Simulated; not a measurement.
SnS: equation of state with PBEsol

Crystal: SnS.

```xyz
8
Lattice="11.2000 0.0000 0.0000 0.0000 3.9870 0.0000 0.0000 0.0000 4.3340" Properties=species:S:1:pos:R:3 pbc="T T T"
Sn    9.8627    2.9903    3.8148
Sn    6.9373    0.9968    1.6478
Sn    4.2627    2.9903    2.6862
Sn    1.3373    0.9968    0.5192
S     1.6710    2.9903    2.2567
S     3.9290    0.9968    0.0897
S     7.2710    2.9903    4.2443
S     9.5290    0.9968    2.0773
```

| Quantity | Value |
| --- | --- |
| Program | unnamed code |
| Task | equation of state |
| Functional | PBEsol |
| Potentials or basis | built-in PAW |
| Cutoff | 420 eV |
| Density cutoff | 1680 eV |
| k mesh | 3 × 7 × 6 |
| Occupations | fermi-dirac, width 0.05 eV |
| Spin | no spin polarisation |

```json
{
  "Equilibrium volume": "23.86 Å³/atom",
  "Bulk modulus at fixed shape and positions": "61 GPa",
  "Pressure derivative of the bulk modulus": "4.3"
}
```

Energy against volume, from the lowest point:
```
volume (Å³/atom)  energy (meV/atom)
          22.740              10.82
          23.224               3.25
          23.708               0.00
          24.192               0.63
          24.675               4.75
          25.159              12.01
          25.643              22.07
```

All runs of the series together: 77 s on 2 threads of Arm Neoverse V1, with other jobs on the host.

Caveat: the cell was scaled at fixed shape and fractional positions, which overstates the stiffness of a crystal with free parameters, most of all of layers and chains.
